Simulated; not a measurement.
**Does SrTiO3 in Pm-3m form from SrO and TiO2?**

Plane-wave DFT with scalar-relativistic PAW potentials, cutoff 420 eV, Γ-centred meshes chosen by cell and gap, Gaussian smearing with energies taken to zero width. Every cell was relaxed (cell and atoms) in a run of its own, within the symmetry of its start. Functional: LDA.

The ternary relaxed to Pm-3m, 5 atoms in the computed cell, a = 3.854 Å; sites (symmetry × multiplicity) Sr m-3m × 1, Ti m-3m × 1, O 4/mm.m × 3.

Total energies hold large constants for each element; a whole number of eV per atom of each element is taken off below, which cancels in a balanced reaction.

| compound | lowest structure computed | structures tried | V (Å³/atom) | gap on mesh (eV) | E (eV per formula unit, common shift removed) |
| --- | --- | --- | --- | --- | --- |
| SrTiO3 | Pm-3m | 2 | 11.45 | 1.85 | -19.4252 |
| SrO | Fm-3m | 2 | 16.24 | 3.12 | -6.8289 |
| TiO2 | P2_1/c | 13 | 9.26 | 2.20 | -11.2383 |

Question: Balance the reaction and work out its energy at 0 K.

Answer: The balance is SrO + TiO2 → SrTiO3. ΔE = -1.358 eV per formula unit, -272 meV/atom, and the volume changes by -5.0 %. The ternary lies below these binaries, so it can form from them; whether it is stable also hangs on other ternaries and on other oxidation states, which this balance leaves out. Against the elements it is bound by 3.55 eV/atom, 13 times the size of this reaction energy: most of the binding is already in the binaries, and stability is decided by the small rest. A lower form of a binary that wasn't tried would raise the value, and a lower form of the ternary would lower it. This functional puts TiO2 lowest in P2_1/c, which isn't its usual phase at room temperature.

Cost: 6 timed runs behind this took 0.62 to 52 s of wall time each (median 8.5 s), on 1 to 4 threads of various AMD EPYC and Arm Neoverse processors (where recorded). Launch command of the longest: `dft run input.yaml --threads 2 --pin off --max-ram 5120MiB --backend cpu --events-out ev --progress --plain --runs-dir out`. Some hosts were shared, so the times are rough. The program was a development build.
